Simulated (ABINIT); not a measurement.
The system is InTe.

```
Te In
1.0
     0.00000    3.08000    3.08000
     3.08000    0.00000    3.08000
     3.08000    3.08000    0.00000
Te In
1 1
Direct
  0.50000 0.50000 0.50000
  0.00000 0.00000 0.00000
```

Base run:

* Program: ABINIT 10.8.3 (patched build)
* Functional: revPBE
* Potentials or basis: JTH PAW PBE v2.0
* Cutoff: 707 eV
* k mesh: 8 × 8 × 8
* Occupations: fermi-dirac, width 0.05 eV
* Spin: no spin polarisation

Its results: band gap on the k mesh none (metal or under the smearing width); pressure 3.9 GPa.

Q: The run is repeated on the same cell with these changes: functional from revPBE to PW91. What comes out?

A: Band gap on the k mesh none (metal or under the smearing width); pressure 2.7 GPa.

PW91 binds more tightly than revPBE, so the same cell stands under less pressure.

Caveats: the PAW data sets were made with another functional, which shifts forces and pressure a little.

Wall times with 2 atoms in the input: PW91 single point, 27 s; revPBE single point, 32 s. They ran on one thread of Intel Xeon 6975P-C (Granite Rapids). Launch command: `abinit run.abi > log 2>&1`. This isn't a like-for-like benchmark. The hosts were shared with other jobs.
